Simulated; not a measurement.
CaPd2: equation of state with PBE

Crystal: CaPd2.

```
Pd Ca
1.0
    -1.92836    1.92836    4.54691
     1.92836   -1.92836    4.54691
     1.92836    1.92836   -4.54691
Pd Ca
2 1
Direct
  0.25000 0.75000 0.50000
  0.75000 0.25000 0.50000
  0.00000 0.00000 0.00000
```

The cell comes from a database or a generator and needn't be the stable form of this composition.

| Property | Result |
| --- | --- |
| Program | unnamed code |
| Task | equation of state |
| Functional | PBE |
| Potentials or basis | built-in PAW |
| Cutoff | 420 eV |
| Density cutoff | 1680 eV |
| k mesh | 10 × 10 × 10 |
| Occupations | fermi-dirac, width 0.05 eV |
| Spin | no spin polarisation |

```
Equilibrium volume                        : 22.31 Å³/atom
Bulk modulus at fixed shape and positions : 69 GPa
Pressure derivative of the bulk modulus   : 4.8
```

Energy against volume, from the lowest point:
```tsv
volume (Å³/atom)	energy (meV/atom)
21.191	12.81
21.642	4.07
22.093	0.00
22.544	0.08
22.995	3.86
23.446	10.94
23.897	20.95
```

All runs of the series together: 63 s on 2 threads of Intel(R) Xeon(R) Processor @ 2.50GHz (Skylake/Cascade Lake), with other jobs on the host.

Caveat: the cell was scaled at fixed shape and fractional positions, which overstates the stiffness of a crystal with free parameters, most of all of layers and chains.
